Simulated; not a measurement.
Crystal: TiAg.

```
CELL_PARAMETERS angstrom
2.90381 0.00000 0.00000
0.00000 2.90381 0.00000
0.00000 0.00000 8.13270
ATOMIC_POSITIONS crystal
Ag 0.50000 0.00000 0.62675
Ag 0.00000 0.50000 0.37325
Ti 0.50000 0.00000 0.11651
Ti 0.00000 0.50000 0.88349
```

The cell comes from a database or a generator and needn't be the stable form of this composition.

* Program: an electronic-structure code
* Task: single point
* Functional: PBEsol
* Potentials or basis: built-in PAW
* Cutoff: 420 eV (not typed: the program's choice for these potentials)
* k mesh: 9 × 9 × 4
* Occupations: fermi-dirac, width 0.05 eV
* Spin: no spin polarisation

On this cell: pressure -3.7 GPa; largest force 0.130 eV/Å; band gap on the k mesh none (metal or under the smearing width).

The same run follows on a disturbed copy (atoms moved at random, drawn with an rms of 0.05 Å):

```
CELL_PARAMETERS angstrom
2.90381 0.00000 0.00000
0.00000 2.90381 0.00000
0.00000 0.00000 8.13270
ATOMIC_POSITIONS crystal
Ag 0.51218 0.99715 0.62982
Ag 0.01347 0.49569 0.36943
Ti 0.50138 0.02125 0.11611
Ti 0.00388 0.50828 0.88461
```

What does the disturbed cell give?

The energy (extrapolated to zero smearing) moves by +2.5 meV/atom; pressure -3.5 GPa; largest force 0.287 eV/Å; band gap on the k mesh none (metal or under the smearing width).

Forces in eV/Å, atoms in the order of the input:
```
Ag  -0.033  0.046 -0.124
Ag  -0.057  0.116  0.166
Ti   0.080 -0.247 -0.121
Ti   0.010  0.086  0.079
```

Stress tensor (GPa, compression positive):
```
-3.71 -0.02  0.04
-0.02 -3.73 -0.28
 0.04 -0.28 -3.07
```

Caveats: the PAW data sets come from PBE, with cores solved anew for the run's functional, which leaves a small shift of forces and pressure.

Run times: of two timed runs behind this (PBEsol single point; inputs of 4 atoms), the shorter took 8.4 s of wall time and the longer 27 s, on one thread of Intel Xeon at 2.3 GHz. Launch command: `dft run input.yaml --threads 1 --pin off --max-ram 3584MiB --backend cpu --events-out ev --progress --plain --runs-dir out`. The hosts were shared, so the times are rough. The program was a development build.
